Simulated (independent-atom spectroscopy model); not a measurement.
## Simulated characterisation of BaBiO₃

Density 7.976 g/cm³ (from a cell in the Crystallography Open Database); formula mass 394 g/mol; mass fractions Ba 34.8 %, Bi 53.0 %, O 12.2 %.

**X-ray fluorescence.** Simulated primary fluorescence of a thick homogeneous sample (Sherman equation, xraylib cascade cross sections); no secondary enhancement or detector response. Only a fixed set of main lines is modelled (Kα, Kβ; from Sc Lℓ, Lη, Lα, Lβ1-4,6,15, Lγ1-3; from Gd Mα and Mβ, which are rough), and Siegbahn partners within 80 eV are merged at their weighted mean. Lines under 1 keV or 0.3 % are left out.

Conditions: 40 keV photons, incidence 45°, take-off 45° from the surface.

| energy (keV) | assignment | relative intensity | depth (μm) |
| --- | --- | --- | --- |
| 4.465 | Ba Lα1,2 | 0.58 | 1.3 |
| 4.827 | Ba Lβ1 | 0.36 | 1.6 |
| 9.419 | Bi Lℓ | 0.30 | 5.0 |
| 10.731 | Bi Lα2 | 0.78 | 6.8 |
| 10.839 | Bi Lα1 | 7.0 | 6.9 |
| 12.691 | Bi Lβ4 | 0.94 | 9.8 |
| 12.976 | Bi Lβ2,15 | 2.2 | 10 |
| 13.024 | Bi Lβ1 | 6.6 | 10 |
| 13.211 | Bi Lβ3 | 1.1 | 11 |
| 15.248 | Bi Lγ1 | 1.2 | 9.2 |
| 31.817 | Ba Kα2 | 53.4 | 26 |
| 32.194 | Ba Kα1 | 100.0 | 27 |
| 36.353 | Ba Kβ1,3 | 34.1 | 31 |
| 37.257 | Ba Kβ2 | 7.5 | 32 |

The depth is the 1/e sampling depth of each line in this geometry.

**Electron-excited X-ray lines.** Simulated for a thin foil from relativistic binary-encounter-Bethe cross sections with tabulated yields, Coster-Kronig feeding and branching; no absorption or detector response. Only a fixed set of main lines is modelled (Kα, Kβ; from Sc Lℓ, Lη, Lα, Lβ1-4,6,15, Lγ1-3; from Gd Mα and Mβ, which are rough), and Siegbahn partners within 80 eV are merged at their weighted mean. Lines under 0.5 % are left out.

Conditions: 200 keV beam, spectrum up to 20 keV.

```csv
energy (keV),assignment,relative intensity
0.525,"O Kα1,2",93.3
2.422,"Bi Mα1,2",100.0
2.525,Bi Mβ,51.0
3.954,Ba Lℓ,2.2
4.331,Ba Lη,0.69
4.465,"Ba Lα1,2",56.0
4.827,Ba Lβ1,24.9
4.897,"Ba Lβ3,4",9.8
5.157,"Ba Lβ2,15",8.8
5.531,Ba Lγ1,4.0
5.804,"Ba Lγ2,3",2.3
9.419,Bi Lℓ,3.2
10.731,Bi Lα2,6.1
10.839,Bi Lα1,53.7
11.712,Bi Lη,0.56
12.480,Bi Lβ6,0.79
12.691,Bi Lβ4,2.7
12.976,"Bi Lβ2,15",11.6
13.024,Bi Lβ1,20.5
13.211,Bi Lβ3,2.9
15.248,Bi Lγ1,4.2
15.582,Bi Lγ2,0.69
15.709,Bi Lγ3,0.81
```

**X-ray optical constants.** With n = 1 − δ + iβ, δ and β are computed by summing Henke factors over the formula unit; they are rough near edges. The attenuation length counts photoabsorption alone, and no critical angle is given where β exceeds 0.3 δ.

```csv
hν (eV),δ,β,attenuation length (μm),critical angle (°)
81.8,4.718e-02,4.816e-02,0.0250,–
913,9.944e-04,6.655e-04,0.162,–
1253.6,6.482e-04,2.841e-04,0.277,–
1486.7,4.884e-04,1.719e-04,0.386,–
2293.2,2.066e-04,4.213e-05,1.02,1.16
2520,1.584e-04,3.061e-05,1.28,1.02
3390,1.041e-04,2.820e-05,1.03,0.827
9251.7,1.558e-05,1.447e-06,7.37,0.320
17479.3,4.368e-06,3.565e-07,15.8,0.169
```

The total electron density is 1.99 per Å³.
